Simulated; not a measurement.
Runs of the program on ScF3. Symmetry: Pm-3m, No. 221, cubic system. Conventional cell: a = 4.012 Å, b = 4.012 Å, c = 4.012 Å, α = 90.00°, β = 90.00°, γ = 90.00°. Around Sc (site symmetry m-3m) lie 6 F at 2.01 Å. F (site symmetry 4/mmm) is surrounded by 2 Sc at 2.01 Å.

```csv
task,level,cell,smearing,gap on the mesh (eV),pressure (GPa),relaxed volume (Å³/atom)
single point,PBE,as given,gaussian 0.03 eV,6.37,3.7,-
single point,PBE,as given,gaussian 0.029 eV,6.37,3.7,-
relaxation of cell and atoms,BLYP+D4,relaxed,fermi-dirac 0.05 eV,6.20,0.0,16.70
relaxation of cell and atoms,BLYP+D3(BJ),relaxed,fermi-dirac 0.05 eV,(a),0.0,16.68
```

Alike in all rows: potentials or basis built-in PAW; no spin polarisation; k mesh 7 × 7 × 7; cutoff (eV) 420.

Q: Fill in the values left out.

A: (a) 6.21.

Caveats: odd divisions of the mesh miss points on the zone boundary, where band edges often lie, so the gap on the mesh can be too wide; the plane-wave basis is chosen anew once the cell has moved, so the energies of steps on either side of that aren't comparable (some runs); the PAW data sets come from PBE, with cores solved anew for the run's functional, which leaves a small shift of forces and pressure (some runs).

A k mesh can miss the band edges.

Wall times with 4 atoms in the input: PBE single point (2 runs), 0.77 s each; BLYP+D3(BJ) cell relaxation, 4.5 s; BLYP+D4 cell relaxation, 5 s. They ran on 2 threads of Arm Neoverse V2. Each time covers all that its run computed. The hosts were shared, and the program was a development build.
